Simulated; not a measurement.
# KNbO3: Co on a Nb site

These are results of DFT PBE, scalar-relativistic, plane waves, PAW, not measurements. Run with 420 eV cutoff, 2×2×2 k-mesh, Gaussian smearing of 0.01 eV, collinear spin.

Host crystal, relaxed:

```xyz
5
Lattice="3.9931 0.0000 0.0000 0.0000 3.9931 0.0000 0.0000 0.0000 4.2206" Properties=species:S:1:pos:R:3 pbc="T T T"
K     1.9965    1.9965    2.1377
Nb    0.0000    0.0000    0.1025
O     1.9965    0.0000    4.1049
O     0.0000    1.9965    4.1049
O     0.0000    0.0000    1.9364
```

Supercell of 40 atoms, rows in host cell vectors: 0 0 -2; 2 0 -1; 0 -2 -1. Atoms relax at the host's cell, keeping the symmetry that the supercell leaves at the site. The cell is small, so energies carry finite-size errors of tenths of an eV. The host's Kohn–Sham gap is 1.59 eV. Atoms are taken from and returned to the elements' standard states.

Defect: Co on a Nb site set at (0.000, 0.000, 0.024) of the host cell. Before relaxation its nearest neighbours are 1 O at 1.83 Å, 4 O at 2.01 Å.

| charge | E_f at the valence band top (eV) | moment (μB) | largest move (Å) | atoms near the site |
| --- | --- | --- | --- | --- |
| 0 | 9.03 | 2.00 | 0.32 | 1 O at 1.67 Å, 4 O at 1.98 Å, 1 O at 2.02 Å |

Time and hardware: 6 of the runs behind this needed 4.4 s to 8.7 min of wall time each (median 22 s), on 1 to 4 threads of Arm Neoverse V1 or Intel Xeon 6975P-C (Granite Rapids), where recorded. Some machines were shared, so the times are rough. The program was a development build.
